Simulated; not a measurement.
**How InGa$_{3}$N$_{4}$ stores the work of compression**

Computed with DFT r2SCAN, scalar-relativistic, plane waves, PAW. Run with 500 eV cutoff, 12×12×4 k-mesh, Gaussian smearing of 0.02 eV, no spin polarisation.

The relaxed crystal:

```xyz
8
Lattice="3.2669 0.0000 0.0000 -1.6334 2.8292 0.0000 0.0000 0.0000 10.7188" Properties=species:S:1:pos:R:3 pbc="T T T"
In    0.0000    0.0000   10.6992
Ga    1.6334    0.9431    2.7814
Ga    1.6334    0.9431    7.9073
Ga    0.0000    0.0000    5.3429
N     1.6334    0.9431    0.8586
N     1.6334    0.9431    5.9594
N     0.0000    0.0000    3.3955
N     0.0000    0.0000    8.5226
```

Cell and atoms were relaxed at each target pressure within the start's symmetry (P3m1), at zero temperature; other phases can be more stable under pressure. H = E + PV with P the target; E is the free energy at the smearing used, whose derivative the pressure is, per atom and counted from zero pressure.

| P (GPa) | V (Å³/atom) | E − E0 (meV) | H − H0 (meV) |
| --- | --- | --- | --- |
| 0 | 12.384 | 0.0 | 0.0 |
| 1 | 12.314 | 0.2 | 77.1 |
| 4 | 12.118 | 3.2 | 305.8 |
| 12 | 11.664 | 25.5 | 899.1 |
| 25 | 11.076 | 92.4 | 1820.6 |

**Question.** Thermodynamics gives dH/dP = V along a relaxed path. Integrate V over P by the trapezoid rule and compare with the computed enthalpies.

**Answer.** With 1 eV/Å³ = 160.22 GPa, each step adds the mean volume times ΔP / 160.22:
```json
{"P (GPa)": "1", "∫V dP (meV)": "77.1", "H − H0 (meV)": "77.1", "difference (meV)": "0.0"}
{"P (GPa)": "4", "∫V dP (meV)": "305.8", "H − H0 (meV)": "305.8", "difference (meV)": "0.0"}
{"P (GPa)": "12", "∫V dP (meV)": "899.6", "H − H0 (meV)": "899.1", "difference (meV)": "0.4"}
{"P (GPa)": "25", "∫V dP (meV)": "1822.1", "H − H0 (meV)": "1820.6", "difference (meV)": "1.5"}
```

V(P) curves upward, so the trapezoid rule runs high; integrating a smooth curve through the same points puts that excess at about 1.6 meV at 25 GPa, against the 1.5 meV found.

**Question.** At 25 GPa, how much of the enthalpy change is stored energy and how much is the PV term?

**Answer.** E rises by 92 meV/atom and PV is 25 × 11.076 / 160.22 = 1728 meV/atom, so PV makes 95 % of ΔH. So between rival structures at high pressure a small difference in volume can outweigh the difference in energy: 1 % of this volume is worth 17.3 meV/atom at this pressure.

**Question.** What bulk modulus do the lowest pressures give, and how is the compression shared among the axes?

**Answer.** From the pressures that the runs reached, -1.00 GPa (12.454 Å³) and 1.00 GPa (12.314 Å³), B = −ΔP/Δln V = 2.00 / 0.0114 = 176 GPa, a mean over that range. The linear compressibilities −Δln(length)/ΔP are 2.00 along a, 2.00 along b, 1.68 along c (in TPa⁻¹). With fixed angles they add up to 1/B: 5.68 against 5.68. Softest: a and b, at 35 % of the volume change per axis.

**Question.** The gap is 1.050 eV at -1.00 GPa and 1.092 eV at 1.00 GPa. What pressure coefficient and volume deformation potential follow?

**Answer.** dE_g/dP = 20.8 meV/GPa, and a_V = dE_g/d ln V = −B dE_g/dP = -3.66 eV. If the edges move to other points of the zone within the range, this is a mean of two slopes. Gaps are generalised Kohn–Sham gaps over the whole zone.

Run times: 11 of the runs behind this (inputs of 8 atoms) needed 38 s to 2.7 min of wall time each (median 91 s), on 2 threads of AMD EPYC 7R43 (Zen 3). Of these: r2SCAN cell relaxation, 2.7 min. Launch command: `dft run input.yaml --threads 2 --pin off --max-ram 5120MiB --backend cpu --events-out ev --progress --plain --runs-dir out`. The hosts were shared, so the times are rough. The program was a development build.
